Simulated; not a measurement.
Crystal: TaTi.

```
Ta Ti
1.0
     1.63288   -2.29749    0.00000
     1.63288    2.29749    0.00000
     0.00000    0.00000    4.68413
Ta Ti
1 1
Direct
  0.00000 0.00000 0.00000
  0.50000 0.50000 0.50000
```

The cell comes from a database or a generator and needn't be the stable form of this composition.

Base run:

| Property | Result |
| --- | --- |
| Program | unnamed code |
| Functional | PBEsol |
| Potentials or basis | all-electron LAPW, non-relativistic |
| Cutoff | 267 eV |
| Density cutoff | 1067 eV |
| Basis error allowed | 0.001 eV/atom |
| k mesh | 10 × 10 × 6 |
| Occupations | fermi-dirac, width 0.05 eV |
| Spin | no spin polarisation |

Its results: pressure -1.6 GPa.

Question: The run is repeated on the same cell with these changes: potentials or basis from all-electron LAPW, non-relativistic to all-electron PAW datasets made for the crystal. What comes out?

Answer: Pressure -4.4 GPa.

Caveats: relativity is left out, which matters for the heavier elements (some runs).

Not every run made on this cell is shown here.

Cost: of two timed runs behind this (PBEsol band structure; inputs of 2 atoms), the shorter took 1.8 min of wall time and the longer 2.3 min, on one thread of Intel Xeon at 2.5 GHz (Skylake/Cascade Lake). The hosts were shared, and the program was a development build.
